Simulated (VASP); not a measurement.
# Ga2Cu under changes of volume

One of the cells (15.900 Å³/atom); the others are scaled copies at fixed shape and fractional positions:

```
Ga Cu
1.0
     2.84874    0.00000    0.00000
     0.00000    2.84874    0.00000
     0.00000    0.00000    5.87767
Ga Cu
2 1
Cartesian
  1.4244 1.4244 4.1438
  1.4244 1.4244 1.7339
  0.0000 0.0000 0.0000
```

```yaml
Program: VASP 6.6.1
Functional: PBE
Potentials_or_basis: VASP PAW PBE potentials, release 64 (Ga_d, Cu)
Cutoff: 520 eV
k_mesh: 9 × 9 × 5
Occupations: fermi-dirac, width 0.05 eV
Spin: no spin polarisation
```

| volume (Å³/atom) | energy over the lowest point (meV/atom) | pressure (GPa) | largest force (eV/Å) |
| --- | --- | --- | --- |
| 14.653 | 28.88 | 8.1 | 0.985 |
| 14.964 | ? | ? | ? |
| 15.276 | 6.50 | 3.5 | 0.944 |
| 15.900 | 0.00 | -0.1 | 0.910 |
| 16.212 | 1.72 | -1.6 | 0.893 |
| 16.523 | 6.27 | -3.0 | 0.878 |

**Question.** What does the run at 14.964 Å³/atom give?

**Answer.** Energy over the lowest point 15.49 meV/atom; pressure 5.7 GPa; largest force 0.964 eV/Å.

Worked out: A Birch-Murnaghan fit of order 3 (a polynomial in V^(-2/3)) to the other rows has its minimum at 15.88 Å³/atom with B0 = V·E''(V) = 84 GPa and B' = 4.6 at fixed shape and positions, which overstates the stiffness. It gives 15.50 meV/atom at 14.964 Å³/atom, against the run's 15.49, and -dE/dV = 5.7 GPa, against 5.7.

Energies are extrapolated to zero smearing.

Run times: 6 timed runs behind this (PBE equation of state; inputs of 3 atoms) took 30 to 46 s of wall time each (median 39 s), on one MPI rank of AMD EPYC 9R45 (Zen 5). Launch command: `mpirun -np 1 vasp_std > vasp.out`. The hosts were shared with other jobs, which can slow a run.
